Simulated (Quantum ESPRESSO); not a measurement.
Crystal: ZrSeS.

```xyz
3
Lattice="3.7500 0.0000 0.0000 -1.8750 3.2476 0.0000 0.0000 0.0000 6.2348" Properties=species:S:1:pos:R:3 pbc="T T T"
Zr    0.0000    0.0000    0.0780
Se    1.8750    1.0825    4.6972
S     0.0000    2.1651    1.4596
```

The cell comes from a database or a generator and needn't be the stable form of this composition.

Base run:

| Quantity | Value |
| --- | --- |
| Program | Quantum ESPRESSO 7.5 |
| Functional | PBEsol |
| Potentials or basis | GBRV 1.5 PBEsol |
| Cutoff | 612 eV |
| Density cutoff | 4898 eV |
| k mesh | 8 × 8 × 5 |
| Occupations | fermi-dirac, width 0.05 eV |
| Spin | no spin polarisation |

Its results: band gap on the k mesh 0.65 eV, indirect (least direct gap 1.22 eV); pressure -2.5 GPa; largest force 0.184 eV/Å.

The run is repeated on the same cell with these changes: functional from PBEsol to LDA; potentials or basis from GBRV 1.5 PBEsol to GBRV 1.5 LDA. What comes out?

Band gap on the k mesh 0.61 eV, indirect (least direct gap 1.18 eV); pressure -4.4 GPa; largest force 0.328 eV/Å.

Caveats: this functional lacks dispersion, which binds the layers, so the pressure and a relaxed spacing across them are unreliable (some runs).

Wall-clock times with 3 atoms in the input: PBEsol band structure, 68 s; LDA band structure, 75 s. They ran on 2 MPI ranks of Arm Neoverse V2. Each time covers all that its run computed. The hosts were shared with other jobs.
